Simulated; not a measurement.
**Migration of C in Si2Mo**

Computed with DFT PBE, scalar-relativistic, plane waves, PAW. Settings: 420 eV cutoff, 4×4×3 k-mesh, shifted by half a step, Gaussian smearing of 0.10 eV, no spin polarisation.

In a supercell of 24 host sites, interstitial C hops to an equivalent place, moving 1.21 Å between the relaxed ends. Climbing-image nudged elastic band at fixed cell with images 0 (start) to 4 (end), the path measured over all atoms, converged to 0.05 eV/Å; the order of the saddle wasn't checked, and the small cell leaves errors of about a tenth of an eV.

Command:

```bash
dft run input.yaml --threads 4 --pin off --max-ram 10240MiB --backend cpu --events-out ev --progress --plain --runs-dir out
```

Input:

```yaml
crystal:
  lattice:
    - [0.0, 6.4336947582, 0.0]
    - [-6.4336947582, 0.0, 0.0]
    - [0.0, 0.0, 7.8730199709]
  atoms:
    - { symbol: Si, position: [0.0006501338, 0.4891310363, 0.3411603585] }
    - { symbol: Si, position: [0.0006494352, 1.0108219647, 0.3411967997] }
    - { symbol: Si, position: [0.2441642414, 0.7500166233, 0.8385116821] }
    - { symbol: Si, position: [0.5026687317, 0.4938129572, 0.3382683507] }
    - { symbol: Si, position: [0.2575426325, 0.2500368758, 0.8287531005] }
    - { symbol: Si, position: [0.502692273, 0.0061787537, 0.338308124] }
    - { symbol: Si, position: [0.7497840128, 0.749991162, 0.8286818217] }
    - { symbol: Si, position: [0.7432313111, 0.2500168154, 0.825184192] }
    - { symbol: Si, position: [-0.000815764, 0.5003423628, 0.6661484871] }
    - { symbol: Si, position: [-0.0008080225, 0.99970995, 0.6661549055] }
    - { symbol: Si, position: [0.2872123018, 0.7500523265, 0.1814670591] }
    - { symbol: Si, position: [0.4999697389, 0.5031367225, 0.6642650655] }
    - { symbol: Si, position: [0.2542428815, 0.2500014909, 0.1675435015] }
    - { symbol: Si, position: [0.4999569756, -0.0031611311, 0.6642985832] }
    - { symbol: Si, position: [0.7459119628, 0.7499957254, 0.164607112] }
    - { symbol: Si, position: [0.7418750155, 0.2500095792, 0.1685624469] }
    - { symbol: Mo, position: [0.2551530177, 0.2499985091, 0.5023940854] }
    - { symbol: Mo, position: [0.2500302611, 0.7499948631, 0.4993929712] }
    - { symbol: Mo, position: [0.5023261404, 0.5009638838, -0.0002025937] }
    - { symbol: Mo, position: [0.746447084, 0.2499913595, 0.5001890807] }
    - { symbol: Mo, position: [0.5023601295, -0.0009665122, -0.0001890807] }
    - { symbol: Mo, position: [0.7518932412, 0.7499901247, 0.4933900063] }
    - { symbol: Mo, position: [-0.0051827671, 0.4683113565, -0.0068926393] }
    - { symbol: Mo, position: [-0.0051782453, 0.0316826812, -0.0068851624] }
    - { symbol: C, position: [0.0334791755, 0.7500446209, 0.0766975339] }
basis:
  ecutwfc: 420
  xc_grid: 2
kpoints:
  mp_grid: { grid: [4, 4, 3], shift: [0.5, 0.5, 0.0] }
hamiltonian:
  xc: pbe
scf:
  occupations: { method: gaussian, width: 0.1 }
output:
  forces: true
neb:
  images: 3
  f_tol: 0.05
  max_iterations: 70
  order_check: false
  final_atoms:
    - { symbol: Si, position: [-0.000815764, 0.5003423628, 0.3338515129] }
    - { symbol: Si, position: [-0.0008080225, 0.99970995, 0.3338450945] }
    - { symbol: Si, position: [0.2872123018, 0.7500523265, 0.8185329409] }
    - { symbol: Si, position: [0.4999697389, 0.5031367225, 0.3357349345] }
    - { symbol: Si, position: [0.2542428815, 0.2500014909, 0.8324564985] }
    - { symbol: Si, position: [0.4999569756, -0.0031611311, 0.3357014168] }
    - { symbol: Si, position: [0.7459119628, 0.7499957254, 0.835392888] }
    - { symbol: Si, position: [0.7418750155, 0.2500095792, 0.8314375531] }
    - { symbol: Si, position: [0.0006501338, 0.4891310363, 0.6588396415] }
    - { symbol: Si, position: [0.0006494352, 1.0108219647, 0.6588032003] }
    - { symbol: Si, position: [0.2441642414, 0.7500166233, 0.1614883179] }
    - { symbol: Si, position: [0.5026687317, 0.4938129572, 0.6617316493] }
    - { symbol: Si, position: [0.2575426325, 0.2500368758, 0.1712468995] }
    - { symbol: Si, position: [0.502692273, 0.0061787537, 0.661691876] }
    - { symbol: Si, position: [0.7497840128, 0.749991162, 0.1713181783] }
    - { symbol: Si, position: [0.7432313111, 0.2500168154, 0.174815808] }
    - { symbol: Mo, position: [0.2551530177, 0.2499985091, 0.4976059146] }
    - { symbol: Mo, position: [0.2500302611, 0.7499948631, 0.5006070288] }
    - { symbol: Mo, position: [0.5023261404, 0.5009638838, 0.0002025937] }
    - { symbol: Mo, position: [0.746447084, 0.2499913595, 0.4998109193] }
    - { symbol: Mo, position: [0.5023601295, -0.0009665122, 0.0001890807] }
    - { symbol: Mo, position: [0.7518932412, 0.7499901247, 0.5066099937] }
    - { symbol: Mo, position: [-0.0051827671, 0.4683113565, 0.0068926393] }
    - { symbol: Mo, position: [-0.0051782453, 0.0316826812, 0.0068851624] }
    - { symbol: C, position: [0.0334791755, 0.7500446209, -0.0766975339] }
```

Course of the band:

| iteration | largest band force (eV/Å) | climbing image | energies over image 0 (eV) |
| --- | --- | --- | --- |
| 1 | 1.671 | none | 0.000 0.190 0.367 0.190 0.000 |
| 2 | 0.245 | 2 | 0.000 0.152 0.279 0.152 0.000 |
| 3 | 0.228 | 2 | 0.000 0.147 0.271 0.147 0.000 |
| 4 | 0.171 | 2 | 0.000 0.147 0.266 0.147 0.000 |
| 5 | 0.093 | 2 | 0.000 0.149 0.258 0.149 0.000 |
| 6 | 0.075 | 2 | 0.000 0.147 0.256 0.147 0.000 |
| 7 | 0.051 | 2 | 0.000 0.142 0.255 0.142 0.000 |
| 8 | 0.029 | 2 | 0.000 0.138 0.254 0.138 0.000 |

Final band:

| image | path (Å) | E − E(0) (eV) | C x (Å) | C y (Å) | C z (Å) | force on C (eV/Å) |
| --- | --- | --- | --- | --- | --- | --- |
| 0 | 0.00 | 0.000 | -4.826 | 0.215 | 0.604 | 0.01 |
| 1 | 0.36 | 0.138 | -4.825 | 0.070 | 0.342 | 0.50 |
| 2 | 0.72 | 0.254 | -4.825 | 0.040 | 0.000 | 0.01 |
| 3 | 1.08 | 0.138 | -4.825 | 0.070 | -0.342 | 0.50 |
| 4 | 1.44 | 0.000 | -4.826 | 0.215 | -0.604 | 0.01 |

Barrier 0.25 eV. The run took 12 min on 4 threads of Arm Neoverse V2, with other jobs on the host, peak memory 3.2 GiB.